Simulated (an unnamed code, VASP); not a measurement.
# Two plane-wave programs on RbCl

```
Rb Cl
1.0
     3.90955    0.00000    0.00000
     0.00000    3.90955    0.00000
     0.00000    0.00000    3.90955
Rb Cl
1 1
Direct
  0.00000 0.00000 0.00000
  0.50000 0.50000 0.50000
```

Measurements of this composition are mostly on another form, of space group No. 225.

Alike in both runs: task single point; functional HSE06; k mesh 4 × 4 × 4; occupations fermi-dirac, width 0.025 eV; non-collinear spin, spin-orbit coupling.

|  | VASP | unnamed code |
| --- | --- | --- |
| version | VASP 6.6.1 | unnamed code |
| potentials or method | VASP PAW PBE potentials, release 64 (Rb_sv, Cl) | unnamed-code PAW |
| plane-wave cutoff (eV) | 520 | 420 |
| valence electrons in the cell | 16 | 16 |

```csv
,VASP,unnamed code,unnamed code less VASP
gap on the k mesh at the Fermi level (eV),6.41,6.41,-0.001
least direct gap on the mesh (eV),6.45,6.45,-0.002
pressure (GPa),0.9,0.9,-0.01
net moment per atom (μB),0.00,0.00,0.000
```

Caveats: the k mesh is coarse (spacing up to 0.40 Å⁻¹), so the values aren't converged, least of all with exact exchange (VASP); the PAW data sets were made with another functional, which shifts forces and pressure a little (VASP); the PAW data sets come from PBE, with cores solved anew for the run's functional, which leaves a small shift of forces and pressure (unnamed code); the thresholds are loose for stress (unnamed code).

How long it took:

- unnamed code: 41 s of wall time on 1 thread of an Intel Xeon 6975P-C (Granite Rapids), started by `dft run input.yaml --threads 1 --pin off --max-ram 2560MiB --backend cpu --events-out ev --progress --plain --runs-dir out`.

Each run was timed once on a host shared with other jobs, which can slow it. A time includes anything else that the run computed. The unnamed code was a development build.
